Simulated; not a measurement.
Structure: a 9-atom cell of MgV₂O₆ started from a crystallographic database, at its r2SCAN minimum. Space group C2/m (No. 12), monoclinic; conventional cell a = 9.734 Å, b = 3.461 Å, c = 6.995 Å, β = 98.6°, 12.94 Å³ an atom. Mg has 6 O at 2.03–2.18 Å; V has 5 O at 1.63–2.06 Å; O has 1 V at 1.63 Å and 1 Mg at 2.03 Å; O has 3 V at 1.85–2.06 Å; O has 1 V at 1.68 Å and 2 Mg at 2.18 Å.

```
Mg V O
1.0
     4.83340   -1.73047    0.56975
     4.83340    1.73047    0.56975
    -1.85340    0.00000    6.74472
Mg V O
1 2 6
Direct
  0.00000 0.00000 0.00000
  0.74778 0.74778 0.30971
  0.25222 0.25222 0.69029
  0.89652 0.89652 0.23050
  0.10348 0.10348 0.76950
  0.77811 0.77811 0.60800
  0.22189 0.22189 0.39200
  0.62086 0.62086 0.11855
  0.37914 0.37914 0.88145
```

5 runs of the program on this cell differ in the functional (and in the settings that go with it). Levels are in eV from each run's valence top; v1 is the last filled band, c1 the first empty one.

Run A, mean stress -4.5 GPa (compression positive):

| point | v2 | v1 | c1 | c2 |
| --- | --- | --- | --- | --- |
| Γ | -0.72 | -0.13 | 2.69 | 3.06 |
| C | -0.38 | -0.27 | 2.65 | 2.70 |
| Y₂ | -0.66 | -0.15 | 2.89 | 3.12 |
| M₂ | -0.44 | -0.17 | 2.98 | 3.00 |

Run B, mean stress -2.4 GPa (compression positive):

| point | v2 | v1 | c1 | c2 |
| --- | --- | --- | --- | --- |
| Γ | -0.77 | -0.14 | 5.07 | 5.44 |
| C | -0.37 | -0.27 | 4.99 | 5.03 |
| Y₂ | -0.70 | -0.16 | 5.28 | 5.50 |
| M₂ | -0.48 | -0.18 | 5.37 | 5.37 |

Run C, mean stress -2.5 GPa (compression positive):

| point | v2 | v1 | c1 | c2 |
| --- | --- | --- | --- | --- |
| Γ | -0.76 | -0.14 | 4.37 | 4.73 |
| C | -0.36 | -0.27 | 4.28 | 4.33 |
| Y₂ | -0.69 | -0.16 | 4.57 | 4.79 |
| M₂ | -0.49 | -0.18 | 4.66 | 4.67 |

Run D, mean stress -8.7 GPa (compression positive):

| point | v2 | v1 | c1 | c2 |
| --- | --- | --- | --- | --- |
| Γ | -0.91 | -0.19 | 13.29 | 13.65 |
| C | -0.45 | -0.33 | 12.99 | 13.01 |
| Y₂ | -0.89 | -0.27 | 13.50 | 13.71 |
| M₂ | -0.71 | -0.26 | 13.56 | 13.62 |

Run E, mean stress +4.5 GPa (compression positive):

| point | v2 | v1 | c1 | c2 |
| --- | --- | --- | --- | --- |
| Γ | -0.70 | -0.12 | 2.77 | 3.13 |
| C | -0.36 | -0.27 | 2.72 | 2.78 |
| Y₂ | -0.64 | -0.14 | 2.97 | 3.19 |
| M₂ | -0.43 | -0.16 | 3.05 | 3.07 |

**Question.** Match the runs to LDA, PBE, HSE06, DDH-PBE0, Hartree-Fock.

**Answer.** A is LDA, B is DDH-PBE0, C is HSE06, D is Hartree-Fock, E is PBE. In order of the gap: LDA 2.58, PBE 2.66, HSE06 4.21, DDH-PBE0 4.91, Hartree-Fock 12.91 eV.

Calculated for a static, non-magnetic cell.

The program warns that its thresholds are loose for a hybrid's stress.

The meshes of the hybrids are coarse, so their gaps aren't converged to the digits shown.

Time and hardware: 8 timed runs behind this (inputs of 9 atoms) took 10 s to 4.6 min of wall time each (median 91 s), on 4 threads of Intel Xeon Platinum 8488C (Sapphire Rapids). For example: PBE band structure, 10 s; LDA single point, 13 s; HSE06 single point, 2.6 min; r2SCAN relaxation, 3.1 min; PBE relaxation, 4.6 min. Launch command: `dft run input.yaml --threads 4 --pin off --max-ram 7372MiB --backend cpu --events-out ev --progress --plain --runs-dir out`. The times give a sense of scale, and aren't a controlled comparison. The hosts were shared, so the times are rough. The program was a development build.
